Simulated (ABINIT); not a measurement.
The system is YTl.

```
Tl Y
1.0
     3.75100    0.00000    0.00000
     0.00000    3.75100    0.00000
     0.00000    0.00000    3.75100
Tl Y
1 1
Direct
  0.00000 0.00000 0.00000
  0.50000 0.50000 0.50000
```

- Program: ABINIT 10.8.3 (patched build)
- Task: single point
- Functional: PBE
- Potentials or basis: JTH PAW PBE v2.0
- Cutoff: 599 eV
- k mesh: 7 × 7 × 7
- Occupations: fermi-dirac, width 0.05 eV
- Spin: no spin polarisation

On this cell: pressure 2.3 GPa; largest force zero by symmetry; band gap on the k mesh none (metal or under the smearing width).

The same run follows on a disturbed copy (atoms moved at random, drawn with an rms of 0.05 Å):

```
CELL_PARAMETERS angstrom
3.75100 0.00000 0.00000
0.00000 3.75100 0.00000
0.00000 0.00000 3.75100
ATOMIC_POSITIONS crystal
Tl 0.01095 0.99504 0.00768
Y 0.49402 0.50388 0.49435
```

What changes?

The energy (extrapolated to zero smearing) moves by +4.3 meV/atom; pressure 2.4 GPa; largest force 0.204 eV/Å; band gap on the k mesh none (metal or under the smearing width).

Forces on the atoms (eV/Å):
```
Tl  -0.148  0.078 -0.117
Y    0.148 -0.078  0.117
```

Stress tensor (GPa, compression positive):
```
 2.41 -0.06  0.10
-0.06  2.45 -0.05
 0.10 -0.05  2.43
```

Of two timed runs behind this (PBE single point; inputs of 2 atoms), the shorter took 20 s of wall time and the longer 2.4 min, on one thread of Arm Neoverse V2. Launch command: `abinit run.abi > log 2>&1`. The hosts were shared with other jobs.
